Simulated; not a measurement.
**SiC (P6_3mc): a single-point run**

Wanted: a converged single-point run for SiC (P6_3mc), and a check of what comes out. The structure is shown as the input types it.

Computed with an electronic-structure code (DFT r2SCAN, scalar-relativistic, plane waves, PAW, unless a step's input says otherwise).

**What is known from experiment.**

The hexagonal space group P6₃mc covers several stackings of SiC, so each value below belongs to the polytype named.

For 6H at 292 K, polarised infrared reflectance puts the E1(TO) mode at 797.5 cm⁻¹ and the LO mode for E ⊥ c at a wavelength of 10.26 µm [2]. The TO value is a one-oscillator fit to a gray crystal, with reflectance scaled to a 97% maximum; the colour is linked to impurities that should not affect the main band [2].

For E ∥ c, A1(TO) is fitted at 787.8 cm⁻¹; its position is hard to constrain but clearly below that for E ⊥ c [2]. The corresponding A1(LO) is 966.9 cm⁻¹ with one oscillator and 968.9 cm⁻¹ with four [2]. Compiled 6H dielectric constants along c are 10.03 (static) and 6.70 (high-frequency) [3]. Their ratio, about 1.5, matches the squared LO/TO frequency ratio; this is a consistency check rather than independent support, since static constants of SiC are commonly derived from phonon frequencies by this very relation.

The four-oscillator fit adds weak features at 836.0 (broad), 883.7 and 888.5 cm⁻¹; the source suggests that impurities are connected with the strength of the folded modes [2]. A synthetic moissanite gem shows a further weak mode at 970.0 cm⁻¹ for E ⊥ c, which the source finds consistent with zone folding [2].

Hard X-ray photoemission from n-type 4H wafers, through about 10 nm of annealed SiO₂ on the Si face, gives C 1s at 282.7 eV, alike for four annealing atmospheres [6]. For the N₂-annealed sample, Si 1s lies at 1840.5 ± 0.1 eV, and Si 2s at 151.8 and 151.9 ± 0.1 eV with 6 and 4 keV photons [6]. These energies depend on the Fermi level, so splittings compare better with theory than absolute positions.

Compiled 6H bond lengths are 1.886 Å (three bonds) and 1.894 Å (along the stacking axis) [7]. Compiled cyclotron-resonance masses for 6H are 0.66 ± 0.02 (perpendicular) and 1.85 ± 0.03 m₀ (parallel) for holes, and 0.48 ± 0.02 m₀ for electrons (perpendicular) [8].

The compiled 6H indirect gap, 3.02 eV, is labelled room temperature [4] but matches the known low-temperature excitonic gap. Zero-point motion and exciton binding both place such an edge below a static quasiparticle gap.

Raman lines of a natural 6H grain from siliceous breccia include A1(LO) at 963.0 ± 0.3 cm⁻¹, below both infrared results, and E2(TO) at 762.0 and 783.0 ± 0.3 cm⁻¹ [1]. The E2 lines are unusual, lying some 5 cm⁻¹ below their customary positions.

Several compiled values are doubtful. The 4H c axis of 10.053 Å [3] is roughly 0.3% short. The 6H expansion along a, 4.3 × 10⁻⁶ /K [5], is too high for room temperature, where about 3 × 10⁻⁶ /K is usual. The 4H exciton binding energy of 35 meV [9] compares with a usual 20 meV. The 6H "optical phonon energy" of 0.104 eV [10] falls between the zone-centre TO and LO energies and represents neither.

Sources

[1] "Insight into the structural, elastic and electronic properties of a new orthorhombic 6O-SiC polytype" (2020, doi:10.1038/s41598-020-64415-4)
[2] "Optical properties of silicon carbide for astrophysical applications I. New laboratory infrared reflectance spectra and optical constants" (2008, arXiv:0803.1210)
[3] a printed reference work, on basic parameters of silicon carbide polytypes
[4] a printed reference work, on semiconductor band gaps, excitons and lattice parameters
[5] a printed reference work, on material properties of III-nitride semiconductors and SiC
[6] "Effects of nitridation on SiC/SiO$_2$ structures studied by hard X-ray photoelectron spectroscopy" (2019, arXiv:1912.06592)
[7] a printed reference work, on structural, mechanical and thermal properties of silicon carbide polytypes
[8] a printed reference work, on effective masses and transport in group IV semiconductors
[9] a printed reference work, on zinc oxide ultraviolet photodetectors and wide-gap semiconductors
[10] a printed reference work, on MESFET devices and semiconductor material properties

This is context; the session makes no direct comparison.

**1. The structure to begin with**

The structure is hexagonal, space group P6_3mc (No. 186). Conventional cell: a = 3.076 Å, b = 3.076 Å, c = 5.047 Å, α = 90.00°, β = 90.00°, γ = 120.00°. Around Si (site symmetry 3m) lie 4 C at 1.88 to 1.90 Å. Around C (site symmetry 3m) lie 4 Si at 1.88 to 1.90 Å.

As a file:

```cif
data_structure
_symmetry_space_group_name_H-M 'P 1'
_symmetry_Int_Tables_number 1
_cell_length_a 3.0755
_cell_length_b 3.0755
_cell_length_c 5.0474
_cell_angle_alpha 90.000
_cell_angle_beta 90.000
_cell_angle_gamma 120.000
_cell_volume 41.35
loop_
_atom_site_label
_atom_site_type_symbol
_atom_site_fract_x
_atom_site_fract_y
_atom_site_fract_z
_atom_site_occupancy
Si1 Si 0.33333 0.66667 0.00457 1
Si2 Si 0.66667 0.33333 0.50457 1
C1 C 0.33333 0.66667 0.38043 1
C2 C 0.66667 0.33333 0.88043 1
```

**2. Running it**

File input.yaml:

```yaml
crystal:
  lattice:
    - [3.075527879769, 0.0, 0.0]
    - [-1.537763939884, 2.663485273927, 0.0]
    - [0.0, 0.0, 5.0473895487]
  atoms:
    - { symbol: Si, position: [0.3333333333333, 0.6666666666667, 0.0045711878] }
    - { symbol: Si, position: [0.6666666666667, 0.3333333333333, 0.5045711878] }
    - { symbol: C, position: [0.3333333333333, 0.6666666666667, 0.3804288122] }
    - { symbol: C, position: [0.6666666666667, 0.3333333333333, 0.8804288122] }
basis:
  ecutwfc: 500
  ecutrho_ratio: 4
kpoints:
  mp_grid: { grid: [8, 8, 6] }
hamiltonian:
  xc: r2scan
scf:
  occupations: { method: gaussian, width: 0.05 }
  max_iter: 80
output:
  forces: true
  stress: true
magnetization:
  spin_polarized: true
  initial_magnetization: 1
```

Started as:

```bash
$ dft run input.yaml --threads 4 --pin off --max-ram 7168MiB --backend cpu --events-out ev --progress --plain --runs-dir out
```

Q: Will this input give a usable result? If not, why, and what should change?

The program finished normally, with warnings (seeded moment not kept, stability check not made). Its log warns: «the starting moments were not kept: the SCF closed with an absolute magnetisation of 2.1e-6 μB, where they sum to 1 μB in size (4 sites) ...»

In the input, magnetization.spin_polarized is true; magnetization.initial_magnetization is 1. A typed moment is only a start; here the run ends at the energy of the run without it (within 1 meV an atom), so the result stands.

No remedy is needed.

Of two timed runs behind this (inputs of 4 atoms), the shorter needed 4.6 s of wall time and the longer 13 s, on 4 threads of Arm Neoverse V2. For example: r2SCAN single point, 13 s. The hosts were shared, so the times are rough. The program was a development build.
